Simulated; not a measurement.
K₃BeF₅: do the settings matter for the field gradients?

This input was run with an electronic-structure code:

```yaml
crystal:
  lattice:
    - [7.1785, 0.0, 0.0]
    - [0.0, 7.1785, 0.0]
    - [0.0, 0.0, 10.742]
  atoms:
    - { symbol: K, position: [0.0, 0.5, 0.0003125061] }
    - { symbol: K, position: [0.5, 0.0, 0.4996874939] }
    - { symbol: K, position: [0.5, 0.0, 0.9996874939] }
    - { symbol: K, position: [0.0, 0.5, 0.5003125061] }
    - { symbol: K, position: [0.1799875812, 0.1799875812, 0.25] }
    - { symbol: K, position: [0.3200124188, 0.6799875812, 0.25] }
    - { symbol: K, position: [0.8200124188, 0.8200124188, 0.25] }
    - { symbol: K, position: [0.6799875812, 0.3200124188, 0.25] }
    - { symbol: K, position: [0.3200124188, 0.3200124188, 0.75] }
    - { symbol: K, position: [0.1799875812, 0.8200124188, 0.75] }
    - { symbol: K, position: [0.6799875812, 0.6799875812, 0.75] }
    - { symbol: K, position: [0.8200124188, 0.1799875812, 0.75] }
    - { symbol: Be, position: [0.0, 0.0, 0.0] }
    - { symbol: Be, position: [0.5, 0.5, 0.0] }
    - { symbol: Be, position: [0.5, 0.5, 0.5] }
    - { symbol: Be, position: [0.0, 0.0, 0.5] }
    - { symbol: F, position: [0.0, 0.5, 0.2500520484] }
    - { symbol: F, position: [0.5, 0.0, 0.2499479516] }
    - { symbol: F, position: [0.5, 0.0, 0.7499479516] }
    - { symbol: F, position: [0.0, 0.5, 0.7500520484] }
    - { symbol: F, position: [0.1244365485, 0.8756940211, 0.0857914132] }
    - { symbol: F, position: [0.6243059789, 0.6244365485, 0.0857914132] }
    - { symbol: F, position: [0.8755634515, 0.1243059789, 0.0857914132] }
    - { symbol: F, position: [0.3756940211, 0.3755634515, 0.0857914132] }
    - { symbol: F, position: [0.6244365485, 0.6243059789, 0.4142085868] }
    - { symbol: F, position: [0.1243059789, 0.8755634515, 0.4142085868] }
    - { symbol: F, position: [0.3755634515, 0.3756940211, 0.4142085868] }
    - { symbol: F, position: [0.8756940211, 0.1244365485, 0.4142085868] }
    - { symbol: F, position: [0.3755634515, 0.6243059789, 0.9142085868] }
    - { symbol: F, position: [0.8756940211, 0.8755634515, 0.9142085868] }
    - { symbol: F, position: [0.6244365485, 0.3756940211, 0.9142085868] }
    - { symbol: F, position: [0.1243059789, 0.1244365485, 0.9142085868] }
    - { symbol: F, position: [0.8755634515, 0.8756940211, 0.5857914132] }
    - { symbol: F, position: [0.3756940211, 0.6244365485, 0.5857914132] }
    - { symbol: F, position: [0.1244365485, 0.1243059789, 0.5857914132] }
    - { symbol: F, position: [0.6243059789, 0.3755634515, 0.5857914132] }
kpoints:
  mp_grid: { grid: [3, 3, 2], shift: [0.5, 0.5, 0.5] }
scf:
  occupations: { method: fermi_dirac, width: 0.02 }
  algorithm: direct_min
hamiltonian:
  xc: lda
  pseudopotentials: { kind: paw }
output:
  forces: true
  stress: true
  populations: true
  efg:
    quadrupole_moments_barn: { K: 0.0603, Be: 0.05288 }
    contact_densities: true
```

```sh
dft run input.yaml --threads 4 --pin off --max-ram 8192MiB --backend cpu --events-out ev --progress --plain --runs-dir out
```

It converged. Of its output the block on the nuclei alone is shown, without the SCF iterations, energies, forces and stress (one atom of each set):

```
--- PAW observables at the nuclei: V_zz in 10²¹ V/m², potentials from the cell's mean, atoms counted from 1 ---
  atom   1  K  V_zz =    -1.984126   η = 0.0000   by run symmetry: allowed   C_q = -2.8929 MHz
            electrostatic potential = -2064.061740 V   contact ρ = 34516.033869 e/Å³
  atom   5  K  V_zz =    -1.848018   η = 0.5265   by run symmetry: allowed   C_q = -2.6945 MHz
            electrostatic potential = -2064.348288 V   contact ρ = 34516.300795 e/Å³
  atom  13  Be V_zz =    -0.024218   η = 0.0000   by run symmetry: allowed   C_q = -0.0310 MHz
            electrostatic potential = -240.104915 V   contact ρ = 232.194732 e/Å³
  atom  17  F  V_zz =    +0.381981   η = 0.0000   by run symmetry: allowed
            electrostatic potential = -736.332670 V   contact ρ = 3084.546590 e/Å³
  atom  21  F  V_zz =    +5.011255   η = 0.1277   by run symmetry: allowed
            electrostatic potential = -734.965480 V   contact ρ = 3083.880496 e/Å³
```

Problem. Can these gradients be trusted, and how do they compare with a run on standard settings?

Solution. They agree with the standard run. Against the standard input the change is `scf.algorithm`: not typed → direct_min; `kpoints.mp_grid.shift`: not typed → [0.5, 0.5, 0.5]; `hamiltonian.xc`: pbe → lda. A site carries the number of its first atom; V_zz in 10²¹ V/m².

```csv
site,atom,V_zz standard,η standard,V_zz here,η here
K1,1,-2.01,0.00,-1.98,0.00
K5,5,-1.84,0.57,-1.85,0.53
Be,13,-0.024,0.00,-0.024,0.00
F17,17,0.39,0.00,0.38,0.00
F21,21,5.17,0.12,5.01,0.13
```

The largest change of V_zz is on F21, from 5.17 to 5.01. In per cent, |V_zz| changes by -1 to 0 on K, -3 on F (all sites that start above 0.5). At these positions, which the reference run relaxed to, the changed run has forces up to 0.3 eV/Å, so its atoms aren't at their own equilibrium. Its pressure is -4 GPa, against 1 GPa in the reference run.

Timing: two timed runs behind this (inputs of 36 atoms) took 38 s of wall time each, on 4 threads of Arm Neoverse V1. The hosts were shared with other jobs. The program was a development build.
